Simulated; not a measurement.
EuZn2As2:

```
Eu As Zn
1.0
     4.20701    0.00000    0.00000
    -2.10350    3.64337    0.00000
     0.00000    0.00000    7.08760
Eu As Zn
1 2 2
Direct
  0.00000 0.00000 0.00000
  0.33333 0.66667 0.26695
  0.66667 0.33333 0.73305
  0.33333 0.66667 0.63249
  0.66667 0.33333 0.36751
```

The cell is a database's computed one.

| Quantity | Value |
| --- | --- |
| Program | unnamed code |
| Task | relaxation of cell and atoms |
| Functional | PBEsol |
| Dispersion | D3(BJ) |
| Potentials or basis | built-in PAW |
| Cutoff | 420 eV (not typed: the program's choice for these potentials) |
| k mesh | 7 × 7 × 4 |
| Occupations | fermi-dirac, width 0.05 eV |
| Spin | collinear spin, ferromagnetic start |
| Starting moments | [7.0, 0.0, 0.0, 0.0, 0.0] μB |

At the start: volume 21.73 Å³/atom.

How do energy, volume and symmetry change on relaxing?

It ends after 6 steps and the volume is 19.86 Å³/atom (-8.6 %); space group P-3m1 (No. 164, to 0.05 Å); moment 6.97 μB per cell.

Step by step:
| step | energy change (eV) | largest force (eV/Å) | volume (Å³) |
| --- | --- | --- | --- |
| 1 | 0.0000 | 0.0931 | 108.64 |
| 2 | -0.1687 | 0.3083 | 98.70 |
| 3 | -0.1791 | 0.0731 | 99.30 |
| 4 | -0.1803 | 0.0253 | 99.34 |
| 5 | -0.1804 | 0.0022 | 99.30 |
| 6 | -0.1766 | 0.0027 | 99.30 |

Final structure:
```yaml
crystal:
  lattice:
    - [4.11763, 0.00000, 0.00000]
    - [-2.05882, 3.56597, 0.00000]
    - [0.00000, 0.00000, 6.76258]
  atoms:
    - { symbol: Eu, position: [0.00000, 0.00000, 0.00000] }
    - { symbol: As, position: [0.33333, 0.66667, 0.26056] }
    - { symbol: As, position: [0.66667, 0.33333, 0.73944] }
    - { symbol: Zn, position: [0.33333, 0.66667, 0.63642] }
    - { symbol: Zn, position: [0.66667, 0.33333, 0.36358] }
```

Caveat: the plane-wave basis is chosen anew once the cell has moved, so the energies of steps on either side of that aren't comparable; a cell with one magnetic atom can't hold antiferromagnetic order, which such compounds often take; without U or exact exchange the f levels are misplaced, which can close gaps and shift moments and volumes; the PAW data sets come from PBE, with cores solved anew for the run's functional, which leaves a small shift of forces and pressure.

Cost: the PBEsol+D3(BJ) cell relaxation behind this (5 atoms in its input) took 19 s on 2 threads of AMD EPYC 9R45 (Zen 5), with a peak memory of 0.67 GiB. The command was `dft run input.yaml --threads 2 --pin off --max-ram 5632MiB --backend cpu --events-out ev --progress --plain --runs-dir out`. The host was shared, so the time is rough. The program was a development build.
